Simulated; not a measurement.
Runs of the program on HgS. The structure is cubic, space group F-43m (No. 216). The conventional cell has a = 5.852 Å, b = 5.852 Å, c = 5.852 Å, α = 90.00°, β = 90.00°, γ = 90.00°. Hg (site symmetry -43m) has 4 S at 2.53 Å as nearest neighbours. Around S (site symmetry -43m) lie 4 Hg at 2.53 Å. Measurements of this composition are mostly on another form, of space group No. 152.

```tsv
task	level	potentials or basis	spin	cell	k mesh	cutoff (eV)	smearing	driver	points for each segment of the path	other keys	mesh quality	gap on the mesh (eV)	pressure (GPa)	moment (μB)
single point	HSE03	built-in PAW large core	off	as given	4 × 4 × 4	420	gaussian 0.02 eV	chain	-	-	coarse	0.29	2.7	-
single point	HSE03	built-in PAW large core	off	as given	4 × 4 × 4	420	gaussian 0.02 eV	-	-	-	coarse	0.29	2.7	-
band structure	rPW86-PBE+rVV10	built-in PAW accurate	non-collinear, program default start	as given	8 × 8 × 8	1000	cold 0.05 eV	chain	14	-	not flagged	(a)	5.1	0.00
ladder of functionals	BLYP+D3(BJ)+ATM	built-in PAW polarizable	off	as given	8 × 8 × 8	420	tetrahedron	chain	-	kpoints.mp_grid.shift = [0.5, 0.5, 0.5]	not flagged	0.36	3.4	-
density of states	PBEsol	PseudoDojo PBEsol stringent	collinear, ferromagnetic start	atoms moved at random, drawn with an rms of 0.02 Å	6 × 6 × 6	1197	gaussian 0.01 eV	chain	-	scf.mixing.algorithm = anderson; scf.mixing.beta = 0.9	not flagged	0.00	0.7	0.00
band structure	r2SCANh	built-in PAW	off	as given	5 × 5 × 5	500	fermi-dirac 0.05 eV	-	4	-	not flagged	0.36	2.0	-
```

**Question.** Fill in the values left out.

**Answer.** (a) none.

Caveats: some runs use coarse meshes; spin-orbit coupling is left out, which moves the levels of the heavy elements; the thresholds are loose for stress (some runs); this set keeps more shells in the core, which shifts pressures and gaps (some runs); the PAW data sets come from PBE, with cores solved anew for the run's functional, which leaves a small shift of forces and pressure (some runs); the potentials were made for another functional, which shifts forces and pressure (some runs); the PAW data sets were made with another functional, which shifts forces and pressure a little (some runs); pairwise dispersion overbinds metals, which lowers pressure and volume (some runs).

A k mesh can miss the band edges, and the runs leave out spin-orbit coupling on Hg.

The runs don't all hold the same shells in valence.

Runs at the PBE level aren't shown here.

Cost: 6 timed runs behind this (inputs of 2 atoms) took 3.4 s to 2.8 min of wall time each (median 38 s), on 2 threads of Arm Neoverse V1 or Arm Neoverse V2. For example: HSE03 single point (2 runs), 7.5 to 8.5 s each; r2SCANh band structure, 2.8 min. Launch command of the longest: `dft run input.yaml --threads 2 --pin off --max-ram 5632MiB --backend cpu --events-out ev --progress --plain --runs-dir out`. This isn't a like-for-like benchmark. The hosts were shared, and the program was a development build.
